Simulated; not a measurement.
**Trial inputs on Li**

The reference input for the program (plane-wave DFT with PAW):

```yaml
crystal:
  lattice:
    - [3.0343856762, 0.0, 0.0]
    - [-1.5171928381, 2.6278550805, 0.0]
    - [0.0, 0.0, 10.21620767]
  atoms:
    - { symbol: Li, position: [0.0, 0.0, 0.0] }
    - { symbol: Li, position: [0.33333333, 0.66666667, 0.25] }
    - { symbol: Li, position: [0.0, 0.0, 0.5] }
    - { symbol: Li, position: [0.66666667, 0.33333333, 0.75] }
basis:
  ecutwfc: 420
kpoints:
  mp_grid: { grid: [6, 6, 2] }
hamiltonian:
  xc: pbe
scf:
  occupations: { method: gaussian, width: 0.1 }
output:
  forces: true
  stress: true
  eigenvalues: true
```

Command:

```bash
dft run input.yaml --threads 1 --pin off --max-ram 1331MiB --backend cpu --events-out ev --progress --plain --runs-dir out
```

The run converges in 6 SCF iterations on 14 irreducible k-points: pressure -0.05 GPa, no gap.

These settings were drawn at random to show what each does; none of the numbers is a converged property of the crystal. Each trial's input is given as a difference from the reference's; energies are extrapolated to zero smearing where there is one, and pressure is positive in compression.

Trial 1:

```diff
 crystal:
   atoms:
-    - { symbol: Li, position: [0.0, 0.0, 0.0] }
+    - { symbol: Li, position: [0.0, 0.0, 0.0], spin: 0.5 }
 scf:
-  occupations: { method: gaussian, width: 0.1 }
+  occupations: { method: gaussian, width: 0.015 }
+  lower_state_search: "off"
 output:
+  populations: true
+magnetization:
+  spin_polarized: true
+  magnetic_field: [0, 0, 10]
```

The program refuses the input:

```text
Error: inconsistent input (magnetization.magnetic_field, magnetization.spin_polarized): is a list, and a spin_polarized run has one axis for its moments and the field — type the one component along it in T, or set noncollinear: true in place of spin_polarized: true
```

Next try, with these keys changed back:

```diff
 crystal:
   atoms:
-    - { symbol: Li, position: [0.0, 0.0, 0.0], spin: 0.5 }
+    - { symbol: Li, position: [0.0, 0.0, 0.0] }
 output:
-  populations: true
-magnetization:
-  spin_polarized: true
-  magnetic_field: [0, 0, 10]
```

The run converges in 6 SCF iterations on 14 irreducible k-points: energy 0.61 meV per atom above the reference, pressure -0.05 GPa, no gap.

Trial 2:

```diff
 output:
+  dos: { method: smearing }
```

The run converges in 6 SCF iterations on 14 irreducible k-points: the reference's energy to 0.01 meV per atom, pressure -0.05 GPa, no gap.

Trial 3:

```diff
 basis:
-  ecutwfc: 420
+  ecutwfc: 470
 hamiltonian:
-  xc: pbe
+  xc: hse03
 scf:
-  occupations: { method: gaussian, width: 0.1 }
+  occupations: { method: methfessel_paxton, width: "0.005 Ry" }
+  mixing: { beta: 0.049, ndim: 4 }
+  eigensolver: { mixed_precision: false }
+  max_iter: 97
```

The program refuses the input:

```text
Error: YAML parse error: error: line 16 column 7: hamiltonian.xc: unknown variant `hse03`, expected one of `lda`, `lda-pw`, `pw92`, `pbe`, `pbesol`, `rpbe`, `revpbe`, `blyp`, `pbe0`, `revpbe0`, `b3lyp`, `b3lyp5`, `hse06`, `wpbeh`, `hiss`, `lc_wpbe`, `cam_b3lyp`, `hf`, `r2scan` …
```

Next try, with these keys changed back:

```diff
 hamiltonian:
-  xc: hse03
+  xc: pbe
```

The run converges in 5 SCF iterations on 14 irreducible k-points: energy 0.47 meV per atom above the reference, pressure -0.05 GPa, no gap.

Trial 4:

```diff
 basis:
-  ecutwfc: 420
+  ecutwfc: 60
 scf:
+  max_iter: 51
```

The run converges in 9 SCF iterations on 14 irreducible k-points: energy 18.93 eV per atom above the reference, pressure 0.02 GPa (unreliable at so low a cutoff), no gap. It warns that the cutoff lies under the recommended one, 420 eV for these potentials.

Trial 5:

```diff
 crystal:
+  symmetry: { detect: false }
 kpoints:
-  mp_grid: { grid: [6, 6, 2] }
+  mp_grid: { grid: [1, 6, 2] }
 hamiltonian:
-  xc: pbe
+  xc: rpbe
+  dispersion: none
 scf:
-  occupations: { method: gaussian, width: 0.1 }
+  occupations: { method: tetrahedron }
+  self_checks: high
```

The run converges in 8 SCF iterations on 8 irreducible k-points: pressure -2.42 GPa, no gap. It warns that the printed bands weren't solved further after the SCF; that forces and stress under tetrahedra may miss the energy's slope.

Trial 6:

```diff
 basis:
+  ecutrho_ratio: 10
 kpoints:
-  mp_grid: { grid: [6, 6, 2] }
+  mp_grid: { kspacing: 0.66 }
 hamiltonian:
-  xc: pbe
+  xc: pbesol
 scf:
+  algorithm: direct_min
+  max_iter: 94
```

The run converges in 4 SCF iterations on 4 irreducible k-points: pressure -0.27 GPa, no gap.

Wall times with 4 atoms in the input, where recorded: RPBE single point, 1.6 s; PBE single point (5 runs), 0.6 to 1.9 s each; PBEsol single point, 2.6 s. They ran on one thread (processor not recorded). This isn't a like-for-like benchmark. The program was a development build.
